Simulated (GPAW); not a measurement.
Runs of GPAW 26.7.0 on WC (Qusongite). The structure is hexagonal, space group P-6m2 (No. 187). The conventional cell has a = 2.907 Å, b = 2.907 Å, c = 2.837 Å, α = 90.00°, β = 90.00°, γ = 120.00°. W (site symmetry -6m2) has 6 C at 2.20 Å as nearest neighbours. C (site symmetry -6m2) has 6 W at 2.20 Å as nearest neighbours. 

```csv
task,level,potentials or basis,cell,eigensolver,optimizer,fmax,max steps,convergence,gap on the mesh (eV),pressure (GPa),relaxed volume (Å³/atom)
relaxation of cell and atoms,BLYP,"PAW data sets generated in the run's folder for this functional, pw",relaxed,davidson,FIRE,0.02 eV/Å,100,density=1e-05 forces=0.0001,none,0.0,10.82
relaxation of cell and atoms,RPBE+D3(BJ),"the program's PAW data sets (release 1.2.1) made for this functional, pw",relaxed to 20 GPa,-,FIRE,0.02 eV/Å,60,density=1e-05 forces=0.0001,none,19.8,-
relaxation of cell and atoms,PBEsol+D4,"PAW data sets generated in the run's folder for this functional, pw",relaxed,-,LBFGS,0.02 eV/Å,60,density=1e-05 forces=0.0001,none,0.0,10.18
band structure,LDA,"the program's PAW data sets (release 1.2.1) made for this functional, pw",as given,-,-,-,-,-,-,(a),-
relaxation of cell and atoms,BLYP+D4,"PAW data sets generated in the run's folder for this functional, pw",relaxed to -2 GPa,davidson,LBFGS,0.02 eV/Å,100,density=1e-05 forces=0.0001,none,-2.0,-
```

Alike in all rows: no spin polarisation; k mesh 10 × 10 × 9; cutoff (eV) 800; smearing fermi-dirac 0.05 eV.

Problem. Fill in the values left out.

Solution. (a) -11.6.

Caveats: the real-space grid changes only in steps as the cell moves (some runs); pairwise dispersion overbinds metals, which lowers pressure and volume (some runs); spin-orbit coupling is left out, which moves the levels of the heavy elements (some runs).

A k mesh can miss the band edges, and the runs leave out spin-orbit coupling on W.

A gap of «none» marks a metal or a gap under the smearing width.

Runs at the PBE level aren't shown here.

Wall time of the runs with 2 atoms in the input: LDA band structure, 32 s; PBEsol+D4 cell relaxation, 1.9 min; BLYP+D4 cell relaxation, 2.1 min; RPBE+D3(BJ) cell relaxation, 3.2 min; BLYP cell relaxation, 3.9 min. They ran on one thread of Arm Neoverse V1 or Arm Neoverse V2. This isn't a like-for-like benchmark. The hosts were shared, so the times are rough.
